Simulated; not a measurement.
## Ge-73 NMR of the central transition in BaGe2S5

Cell: a structure deposited in the COD, ions relaxed with PBE at fixed cell.

```cif
data_BaGe2S5
_symmetry_space_group_name_H-M 'Fd-3m:1'
_symmetry_Int_Tables_number 227
_cell_length_a 14.8990
_cell_length_b 14.8990
_cell_length_c 14.8990
_cell_angle_alpha 90.000
_cell_angle_beta 90.000
_cell_angle_gamma 90.000
loop_
_atom_site_label
_atom_site_type_symbol
_atom_site_symmetry_multiplicity
_atom_site_Wyckoff_symbol
_atom_site_fract_x
_atom_site_fract_y
_atom_site_fract_z
Ba Ba 16 d 0.1250 0.1250 0.6250
Ge Ge 32 e 0.8341 0.8341 0.3341
S13 S 32 e 0.9179 0.9179 0.4179
S21 S 48 f 0.7500 0.7500 0.4267
```

One atom of each set is listed; the run and its k-mesh use a cell of 32 atoms with edges of 10.54, 10.54, 10.54 Å.

The numbers come from a DFT calculation (PBE, plane waves and PAW, scalar-relativistic, 420 eV cutoff, Γ-centred 4×4×4 k-points, Fermi–Dirac smearing 0.02 eV).

Ge-73 has I = 9/2 and Q = -196.0 mb (Pyykkö 2018); at 14.1 T its Larmor frequency is ν₀ = 21.0 MHz. Only the quadrupole interaction is simulated: positions count from each site's isotropic chemical shift, and shift anisotropy, dipolar and J coupling are left out.

Simulated pattern of one Ge site (static powder, Gaussian broadening 7 kHz):

| offset (kHz) | height |
| --- | --- |
| -111.7 | 0 |
| -107.1 | 10 |
| -102.5 | 69 |
| -97.9 | 100 |
| -93.3 | 71 |
| -88.8 | 54 |
| -84.2 | 46 |
| -79.6 | 41 |
| -75.0 | 38 |
| -70.4 | 35 |
| -65.8 | 33 |
| -61.2 | 32 |
| -56.6 | 31 |
| -52.0 | 29 |
| -47.4 | 29 |
| -42.8 | 28 |
| -38.2 | 28 |
| -33.6 | 27 |
| -29.1 | 27 |
| -24.5 | 27 |
| -19.9 | 26 |
| -15.3 | 26 |
| -10.7 | 26 |
| -6.1 | 26 |
| -1.5 | 25 |
| 3.1 | 21 |
| 7.7 | 21 |
| 12.3 | 22 |
| 16.9 | 23 |
| 21.5 | 23 |
| 26.0 | 25 |
| 30.6 | 26 |
| 35.2 | 29 |
| 39.8 | 33 |
| 44.4 | 38 |
| 49.0 | 50 |
| 53.6 | 71 |
| 58.2 | 49 |
| 62.8 | 7 |
| 67.4 | 0 |

Q: Which |C_Q| and η does the pattern imply?

A: The pattern spans 158 kHz before broadening and its centre of gravity is at -30.4 kHz, which fixes P_Q; the places of the horns and steps fix η. That gives P_Q = 21.4 MHz, |C_Q| = 21.4 MHz and η = 0.00. The sign of C_Q can't be read from the pattern.

An axis of threefold or higher order runs through Ge, so V_zz lies along it and η is zero.

The relaxation (4 steps) took 4 min of wall time (4 min of CPU time) and 1.8 GiB at its peak, on 1 thread of Arm Neoverse V2 (aarch64; 8 cores open to the job, memory cap 3.0 GiB, no GPU), a shared host with a load of 0.8 a core.
